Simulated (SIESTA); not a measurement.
The system is Ta2C.

```
Ta C
1.0
     3.10590    0.00000    0.00000
    -1.55295    2.68979    0.00000
     0.00000    0.00000    4.94640
Ta C
2 1
Direct
  0.66667 0.33333 0.74799
  0.33333 0.66667 0.25201
  0.00000 0.00000 0.00000
```

```yaml
Program: SIESTA 5.4.2
Task: single point
Functional: PBE
Potentials_or_basis: PseudoDojo 0.4 standard (PBE files)
Basis: DZP (energy shift 0.003 Ry; two zetas on semicore shells)
Grid_cutoff: 800 Ry
Energy_shift: 0.003 Ry
k_mesh: 10 × 10 × 6
Occupations: fermi-dirac, width 0.05 eV
Spin: no spin polarisation
```

On this cell: pressure 5.5 GPa; largest force 0.590 eV/Å; band gap on the k mesh none (metal or under the smearing width).

The same run follows on a disturbed copy (atoms moved at random, drawn with an rms of 0.05 Å):

```
Ta C
1.0
     3.10590    0.00000    0.00000
    -1.55295    2.68979    0.00000
     0.00000    0.00000    4.94640
Ta C
2 1
Direct
  0.67865 0.34142 0.75177
  0.32986 0.66621 0.25917
  0.01100 0.99955 0.00600
```

Problem. What changes?

Solution. The energy (extrapolated to zero smearing) moves by +1.9 meV/atom; pressure 5.1 GPa; largest force 0.571 eV/Å; band gap on the k mesh none (metal or under the smearing width).

Forces on the atoms (eV/Å):
```
Ta   0.066 -0.234 -0.295
Ta   0.451  0.003  0.350
C   -0.518  0.230 -0.055
```

Stress tensor (GPa, compression positive):
```
5.89 0.02 1.01
0.02 5.80 0.60
1.01 0.60 3.66
```

Caveats: short orbitals over semicore shells can move pressures by several GPa; the basis of atomic orbitals isn't converged, which shifts pressures, moduli and gaps.

Cost: two timed runs behind this (PBE single point; inputs of 3 atoms) took 3.5 min of wall time each, on one thread of Intel Xeon at 2.7 GHz. Launch command: `siesta < Ta2C.fdf > Ta2C.out 2>&1`. The hosts were shared, so the times are rough.
